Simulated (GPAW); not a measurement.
# CeSb (Fm-3m) in GPAW: equation of state

Aim: energy against volume of CeSb in PBE, for its equilibrium volume and stiffness.

All numbers are computed with GPAW 26.7.0; they aren't measurements. Logs are shortened: lines on timing, memory, paths and dates and some standing lists are left out, and cuts for length are marked. The log counts tension as positive stress, the text compression.

**1. The structure**

The structure is cubic, space group Fm-3m (No. 225). Conventional cell: a = 6.399 Å, b = 6.399 Å, c = 6.399 Å, α = 90.00°, β = 90.00°, γ = 90.00°. Ce (site symmetry m-3m) has 6 Sb at 3.20 Å as nearest neighbours. Sb (site symmetry m-3m) has 6 Ce at 3.20 Å as nearest neighbours.

**2. Equation of state, PBE, collinear spin, ferromagnetic start**

Contents of run.py:

```python
from ase.eos import EquationOfState
from ase.io import Trajectory, read
from ase.units import GPa
from gpaw import GPAW, PW

atoms = read('CeSb.xyz')
atoms.set_initial_magnetic_moments([1.0, 0.0])

traj = Trajectory('eos.traj', 'w')
volumes, energies = [], []
for x in [0.94, 0.96, 0.98, 1.0, 1.02, 1.04, 1.06]:
    a = atoms.copy()
    a.set_cell(atoms.cell * x**(1 / 3), scale_atoms=True)
    calc = GPAW(mode=PW(800),
                xc='PBE',
                kpts={'size': (7, 7, 7), 'gamma': True},
                occupations={'name': 'fermi-dirac', 'width': 0.05},
                nbands=27,
                convergence={'density': 1e-05, 'energy': 1e-05},
                maxiter=150,
                txt=f'eos-{x:.2f}.txt')
    a.calc = calc
    energies.append(a.get_potential_energy(force_consistent=True))
    volumes.append(a.get_volume())
    p = -a.get_stress()[:3].mean() / GPa
    calc.write(f'eos-{x:.2f}.gpw')
    traj.write(a)
    print(f'{x:.2f} {volumes[-1]:10.4f} A^3 {energies[-1]:14.6f} eV {p:9.3f} GPa', flush=True)

v0, e0, B = EquationOfState(volumes, energies, eos='birchmurnaghan').fit()
print(f'V0 = {v0:.4f} A^3, E0 = {e0:.6f} eV, B0 = {B / GPa:.2f} GPa')
```

Contents of CeSb.xyz:

```xyz
2
Lattice="0.0000000000 3.1995000000 3.1995000000 3.1995000000 0.0000000000 3.1995000000 3.1995000000 3.1995000000 0.0000000000" Properties=species:S:1:pos:R:3 pbc="T T T"
Ce     0.0000000000      0.0000000000      0.0000000000
Sb     3.1995000000      3.1995000000      3.1995000000
```

Potentials or basis: GPAW PAW data sets (gpaw-data 1.2.1), pw.

Run with:

```sh
OMP_NUM_THREADS=1 python run.py
```

What it wrote:

```text
__  _  _
 | _ |_)|_||  |
 |__||  | ||/\| - 26.7.0

Input parameters:
  mode=PW(ecut=800.0),
  convergence={'density': 1e-05, 'energy': 1e-05},
  kpts=MonkhorstPack(size=(7, 7, 7), gamma=True),
  maxiter=150,
  nbands=27,
  occupations=Occupations(name='fermi-dirac', width=0.05),
  xc=XC(name='PBE')

Diagonalizing LCAO Hamiltonian
Converting LCAO to pw mode

                 Sb

       Ce

Atoms  # Å, Bohr magnetons
|   | symbol |        x |        y |        z |    initial magnetic moments |
|---|--------|----------|----------|----------|-----------------------------|
| 0 |     Ce | 0.000000 | 0.000000 | 0.000000 | ( 0.0000,  0.0000,  1.0000) |
| 1 |     Sb | 3.134186 | 3.134186 | 3.134186 | ( 0.0000,  0.0000,  0.0000) |

Unit cell  # Å
| periodic |        x |        y |        z |  lengths |    angles |
|----------|----------|----------|----------|----------|-----------|
|      yes | 0.000000 | 3.134186 | 3.134186 | 4.432408 | 60.000000 |
|      yes | 3.134186 | 0.000000 | 3.134186 | 4.432408 | 60.000000 |
|      yes | 3.134186 | 3.134186 | 0.000000 | 4.432408 | 60.000000 |

Number of symmetries: 48
Symmetry operations  # r_c * U_cc + t_c -> r_c
|    | kind |            matrix            |
|----|------|------------------------------|
|  0 |  σ   |  1, 0, 0,  1, 0,-1,  1,-1, 0 |
|  1 |  C2  |  1, 0, 0,  1,-1, 0,  1, 0,-1 |
|  2 |  E   |  1, 0, 0,  0, 1, 0,  0, 0, 1 |
|  3 |  σ   |  1, 0, 0,  0, 0, 1,  0, 1, 0 |
|  4 |  C4  |  1, 0,-1,  1, 0, 0,  1,-1, 0 |
|  5 |  S6  |  1, 0,-1,  1,-1, 0,  1, 0, 0 |
|  6 |  σ   |  1, 0,-1,  0, 1,-1,  0, 0,-1 |
|  7 |  C3  |  1, 0,-1,  0, 0,-1,  0, 1,-1 |
|  8 |  S6  |  1,-1, 0,  1, 0, 0,  1, 0,-1 |
|  9 |  C4  |  1,-1, 0,  1, 0,-1,  1, 0, 0 |
| 10 |  C3  |  1,-1, 0,  0,-1, 1,  0,-1, 0 |
| 11 |  σ   |  1,-1, 0,  0,-1, 0,  0,-1, 1 |
| 12 |  σ   |  0, 1, 0,  1, 0, 0,  0, 0, 1 |
| 13 |  C4  |  0, 1, 0,  0, 1,-1, -1, 1, 0 |
| 14 |  C3  |  0, 1, 0,  0, 0, 1,  1, 0, 0 |
| 15 |  S6  |  0, 1, 0, -1, 1, 0,  0, 1,-1 |
| 16 |  C2  |  0, 1,-1,  1, 0,-1,  0, 0,-1 |
| 17 |  σ   |  0, 1,-1,  0, 1, 0, -1, 1, 0 |
| 18 |  S4  |  0, 1,-1,  0, 0,-1,  1, 0,-1 |
| 19 |  C4  |  0, 1,-1, -1, 1, 0,  0, 1, 0 |
| 20 |  C3  |  0, 0, 1,  1, 0, 0,  0, 1, 0 |
| 21 |  σ   |  0, 0, 1,  0, 1, 0,  1, 0, 0 |
| 22 |  S6  |  0, 0, 1,  0,-1, 1, -1, 0, 1 |
| 23 |  C4  |  0, 0, 1, -1, 0, 1,  0,-1, 1 |
| 24 |  S4  |  0, 0,-1,  1, 0,-1,  0, 1,-1 |
| 25 |  C3  |  0, 0,-1,  0, 1,-1,  1, 0,-1 |
| 26 |  C2  |  0, 0,-1,  0,-1, 0, -1, 0, 0 |
| 27 |  S6  |  0, 0,-1, -1, 0, 0,  0,-1, 0 |
| 28 |  S4  |  0,-1, 1,  1,-1, 0,  0,-1, 0 |
| 29 |  C4  |  0,-1, 1,  0, 0, 1, -1, 0, 1 |
| 30 |  C2  |  0,-1, 1,  0,-1, 0,  1,-1, 0 |
| 31 |  σ   |  0,-1, 1, -1, 0, 1,  0, 0, 1 |
| 32 |  C3  |  0,-1, 0,  1,-1, 0,  0,-1, 1 |
| 33 |  S6  |  0,-1, 0,  0, 0,-1, -1, 0, 0 |
| 34 |  S4  |  0,-1, 0,  0,-1, 1,  1,-1, 0 |
| 35 |  C2  |  0,-1, 0, -1, 0, 0,  0, 0,-1 |
| 36 |  C2  | -1, 1, 0,  0, 1, 0,  0, 1,-1 |
| 37 |  S6  | -1, 1, 0,  0, 1,-1,  0, 1, 0 |
| 38 |  S4  | -1, 1, 0, -1, 0, 1, -1, 0, 0 |
| 39 |  C3  | -1, 1, 0, -1, 0, 0, -1, 0, 1 |
| 40 |  S6  | -1, 0, 1,  0, 0, 1,  0,-1, 1 |
| 41 |  C2  | -1, 0, 1,  0,-1, 1,  0, 0, 1 |
| 42 |  C3  | -1, 0, 1, -1, 1, 0, -1, 0, 0 |
| 43 |  S4  | -1, 0, 1, -1, 0, 0, -1, 1, 0 |
[... 103 lines left out ...]

Reference energy: -417385.880913  # eV

eigensolver:
  PPCG
  Converge bands: occupied
  niter=2

density mixing:
  MSR1-Mixer
  Pratt-step length: 0.05
  Maximum mixing coefficient: 0.75
  Old densities: 10
  SVD Regularization: 0.005
  Good broyden scale: 1.0
  Trust region scale: 1.0
  Backstep threshold: 4.0
  History deletion threshold: 6.0
  Fourier metric: weight=20.0, sigma=0.015

occupation numbers:
  Fermi-Dirac:
    width: 0.0500  # eV

poisson solver:
  ecut: 6400.0  # eV

xc functional:
  name: PBE with 2 nearest neighbor stencil

convergence criteria:
- Maximum integral of absolute [dens]ity change: 1e-05 electrons / valence electron
- Maximum [total energy] change in last 3 cyles: 1e-05 eV / valence electron
- Maximum integral of absolute [eigenst]ate change: 4e-08 eV^2 / valence electron
maximum number of iterations: 150

SCF iterations
|iter     | |      energy | eigst |  dens |  magmom |
|---------|-|-------------|-------|-------|---------|
|iter:   1| |  -22.240006 | +0.14 |       |  +0.9964|
|iter:   2| |  -12.336181 | -0.43 | -0.23 |  +1.2618|
|iter:   3| |  -12.285777 | -2.52 | -1.17 |  +1.2364|
|iter:   4| |  -12.314991 | -1.63 | -1.23 |  +1.0571|
|iter:   5| |  -12.351630 | -3.22 | -1.33 |  +0.9233|
|iter:   6| |  -12.230995 | -2.27 | -1.36 |  +0.8094|
|iter:   7| |  -12.230921 | -3.76 | -2.01 |  +0.7962|
|iter:   8| |  -12.226959 | -3.65 | -2.09 |  +0.7587|
|iter:   9| |  -12.226809 | -5.02 | -2.66 |  +0.7564|
|iter:  10| |  -12.227035c| -5.04 | -2.59 |  +0.7583|
|iter:  11| |  -12.227191 | -6.06 | -2.89 |  +0.7597|
|iter:  12| |  -12.227434 | -5.96 | -3.11 |  +0.7628|
|iter:  13| |  -12.227441c| -7.14 | -4.01 |  +0.7638|
|iter:  14| |  -12.227441c| -8.74c| -4.32 |  +0.7642|
|iter:  15| |  -12.227441c| -8.14c| -4.54 |  +0.7642|
|iter:  16| |  -12.227440c| -8.59c| -5.15c|  +0.7643|

Converged in 16 steps
Energy contributions relative to reference atoms: (reference = -417385.880913)

Energy contributions:
  Kinetic:           1.351705
  Coulomb:          -1.739417
  Zero:              0.224727
  External:          0.000000
  Xc:              -12.030510
  Entropy:          -0.067891
  Spinorbit:         0.000000
  ----------------------------
  Free energy:     -12.261386
  Extrapolated:    -12.227440

dipole moment: (-40.045026, -40.045026, -40.045026)  # |e|*Ang

Total magnetic moment: (0.000000, 0.000000, 0.764272)

Local magnetic moments
|        x |        y |         z |
|----------|----------|-----------|
| 0.000000 | 0.000000 |  0.664880 |  # Ce   0
| 0.000000 | 0.000000 | -0.023856 |  # Sb   1

Fermi level: 8.789
Eigenvalues  # (at kpt = [0.000, 0.000, 0.000])
| band index |      eig [eV] | occ [0-1] |      eig [eV] | occ [0-1] |
|------------|---------------|-----------|---------------|-----------|
|          0 |       -26.106 |     1.000 |       -25.759 |     1.000 |
|        ... |               |           |               |           |
|          5 |       -19.325 |     1.000 |       -19.331 |     1.000 |
|          6 |        -8.760 |     1.000 |        -8.483 |     1.000 |
|          7 |        -8.760 |     1.000 |        -8.483 |     1.000 |
|          8 |        -8.760 |     1.000 |        -8.483 |     1.000 |
|          9 |        -0.822 |     1.000 |        -0.816 |     1.000 |
|         10 |         8.082 |     1.000 |         8.298 |     1.000 |
[... 8 lines left out ...]
|         19 |         9.586 |     0.000 |         9.739 |     0.000 |
|         20 |        10.371 |     0.000 |        10.482 |     0.000 |
|        ... |               |           |               |           |
|         26 |        15.367 |     0.000 |        15.580 |     0.000 |

No gap
No difference between direct/indirect transitions

Stress tensor  # eV/Ang^3
|         x |         y |         z |
|-----------|-----------|-----------|
| -0.016997 |  0.000000 |  0.000000 |
|  0.000000 | -0.016997 |  0.000000 |
|  0.000000 |  0.000000 | -0.016997 |

# Writing to eos-0.94.gpw (mode='')
```

Run time: 13 min. Hardware: 1 thread of Arm Neoverse V2, shared host; peak memory 0.77 GiB.

What came out:

- Equilibrium volume: 32.32 Å³/atom
- Bulk modulus: 51 GPa
- Pressure derivative of the bulk modulus: 4.3

Energy against volume, from the lowest point:
| volume (Å³/atom) | energy (meV/atom) |
| --- | --- |
| 30.787 | 12.25 |
| 31.443 | 3.69 |
| 32.098 | 0.00 |
| 32.753 | 0.66 |
| 33.408 | 5.22 |
| 34.063 | 13.29 |
| 34.718 | 24.55 |

Caveat: one-centre terms of the f shell are cut off; the magnetic or orbital state may not be the lowest; spin-orbit coupling is left out, which moves the levels of the heavy elements; without U or exact exchange the f levels are misplaced, which can close gaps and shift moments and volumes.
